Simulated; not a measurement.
**Choice of functional: PaO**

```
Pa O
1.0
     0.00000    2.46130    2.46130
     2.46130    0.00000    2.46130
     2.46130    2.46130    0.00000
Pa O
1 1
Direct
  0.50000 0.50000 0.50000
  0.00000 0.00000 0.00000
```

Atoms are numbered in the order listed.

The cell is COD entry 1537781, as deposited and not checked against the literature; nothing was relaxed.

Semilocal functionals without a Hubbard term describe localised f shells poorly; where the shell is localised, the real material differs.

Spin–orbit coupling is left out, though it moves levels of the heavy atoms by tenths of an eV or more.

One fixed cell is solved with several functionals by all-electron LAPW, scalar-relativistically. A positive pressure means that the functional wants a larger cell.

Settings: a Γ-centred 11×11×11 k mesh, Fermi–Dirac smearing of 0.01 eV, basis error target 0.25 meV/atom, no spin polarisation.

```
setting  P (GPa)  lowest level at Γ above −25 eV, from the valence-band top or, without a gap, the Fermi level (eV)
    PBE     1.35                                                                                             -21.04
    LDA    -9.90                                                                                             -20.74
 PBEsol    -6.20                                                                                             -20.92
 r²SCAN     0.02                                                                                             -22.46
```

Time and hardware: 4 timed runs behind this (inputs of 2 atoms) took 35 s to 2.1 min of wall time each, on one thread (processor not recorded). The program was a development build.
